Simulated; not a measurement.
What does the program print for the nuclei with this input?

The cell is a computed structure from the Materials Project (it need not be an observed phase), atoms as given.

```yaml
crystal:
  lattice:
    - [3.3461120018, 0.0, 0.0]
    - [-1.6730560009, 2.8978179974, 0.0]
    - [0.0, 0.0, 22.745469]
  atoms:
    - { symbol: Zn, position: [0.3333333333, 0.6666666667, 0.635433] }
    - { symbol: Zn, position: [0.3333333333, 0.6666666667, 0.864567] }
    - { symbol: Zn, position: [0.6666666667, 0.3333333333, 0.135433] }
    - { symbol: Zn, position: [0.6666666667, 0.3333333333, 0.364567] }
    - { symbol: In, position: [0.0, 0.0, 0.5] }
    - { symbol: In, position: [0.0, 0.0, 0.0] }
    - { symbol: Ga, position: [0.0, 0.0, 0.75] }
    - { symbol: Ga, position: [0.0, 0.0, 0.25] }
    - { symbol: O, position: [0.3333333333, 0.6666666667, 0.548136] }
    - { symbol: O, position: [0.0, 0.0, 0.662203] }
    - { symbol: O, position: [0.3333333333, 0.6666666667, 0.75] }
    - { symbol: O, position: [0.0, 0.0, 0.837797] }
    - { symbol: O, position: [0.3333333333, 0.6666666667, 0.951864] }
    - { symbol: O, position: [0.6666666667, 0.3333333333, 0.048136] }
    - { symbol: O, position: [0.0, 0.0, 0.162203] }
    - { symbol: O, position: [0.6666666667, 0.3333333333, 0.25] }
    - { symbol: O, position: [0.0, 0.0, 0.337797] }
    - { symbol: O, position: [0.6666666667, 0.3333333333, 0.451864] }
kpoints:
  mp_grid: { grid: [7, 7, 1] }
scf:
  occupations: { method: fermi_dirac, width: 0.02 }
hamiltonian:
  xc: pbe
  pseudopotentials: { kind: paw_fr, frozen_core: stored }
output:
  forces: true
  stress: true
  populations: true
  efg:
    quadrupole_moments_barn: { Zn: 0.122, In: 0.772, Ga: 0.107, O: -0.02558 }
magnetization:
  noncollinear: true
  spin_orbit: true
```

```sh
dft run input.yaml --threads 1 --pin off --max-ram 3072MiB --backend cpu --events-out ev --progress --plain --runs-dir out
```

Of the output, the block on the nuclei alone is shown; the set-up, the SCF iterations, energies, forces and stress are cut. One atom of each set with nearly equal values is shown.

```
--- PAW observables at the nuclei: V_zz in 10²¹ V/m², potentials from the cell's mean, atoms counted from 1 ---
  atom   1  Zn V_zz =    -0.612735   η = 0.0000   by run symmetry: allowed   C_q = -1.8075 MHz
            electrostatic potential = -3946.079410 V   contact ρ = none
  atom   5  In V_zz =    +6.523335   η = 0.0000   by run symmetry: allowed   C_q = +121.7703 MHz
            electrostatic potential = -7944.503040 V   contact ρ = none
  atom   7  Ga V_zz =    -4.051328   η = 0.0000   by run symmetry: allowed   C_q = -10.4818 MHz
            electrostatic potential = -4132.960494 V   contact ρ = none
  atom   9  O  V_zz =    +1.131383   η = 0.0000   by run symmetry: allowed   C_q = -0.6998 MHz
            electrostatic potential = -624.796199 V   contact ρ = none
  atom  10  O  V_zz =    +1.389152   η = 0.0000   by run symmetry: allowed   C_q = -0.8592 MHz
            electrostatic potential = -624.722215 V   contact ρ = none
  atom  11  O  V_zz =   -10.696329   η = 0.0000   by run symmetry: allowed   C_q = +6.6159 MHz
            electrostatic potential = -624.263807 V   contact ρ = none
```

Hardware: 1 thread of Intel Xeon 6975P-C (Granite Rapids) (x86_64; 16 cores open to the job, memory cap 3.0 GiB, no GPU), a shared host with a load of 0.8 a core. Wall time 1.8 min, CPU time 1.8 min, peak memory 1.4 GiB.
